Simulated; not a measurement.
# Structures of Ti2Cd: which is lowest?

Plane-wave DFT with scalar-relativistic PAW potentials, cutoff 420 eV, Γ-centred meshes chosen by cell and gap, Gaussian smearing with energies taken to zero width. Every cell was relaxed (cell and atoms) in a run of its own, within the symmetry of its start. Functional: PBE.

Relaxed structures (starts from databases or built by putting these elements on another compound's sites):
A. I4/mmm, 3 atoms in the computed cell, a = 2.863 Å, c = 13.524 Å; sites (symmetry × multiplicity) Ti 4mm × 4, Cd 4/mmm × 2; start: database
B. Immm, 3 atoms in the computed cell, a = 2.812 Å, b = 4.681 Å, c = 8.827 Å; sites (symmetry × multiplicity) Ti mm2 × 4, Cd mmm × 2; start: built

Problem. Rank them by energy. Could pressure change the order?

Solution.
| structure | group | E − E(lowest) (meV/atom) | V (Å³/atom) | gap on mesh (eV) |
| --- | --- | --- | --- | --- |
| A | I4/mmm | 0.0 | 18.48 | 0.00 |
| B | Immm | 336 | 19.36 | 0.00 |

A is lowest, 336 meV/atom under B. The lowest is also the densest of these, so pressure wouldn't bring one of the others in at first order. Other structures may lie lower than all of these, and vibrations aren't counted.

Run times: of two timed runs behind this (PBE cell relaxation; inputs of 3 atoms), the shorter took 7.6 min of wall time and the longer 11 min, on one thread of Arm Neoverse N1. Launch command: `dft run input.yaml --threads 1 --pin off --max-ram 2560MiB --backend cpu --events-out ev --progress --plain --runs-dir out`. The hosts were shared, and the program was a development build.
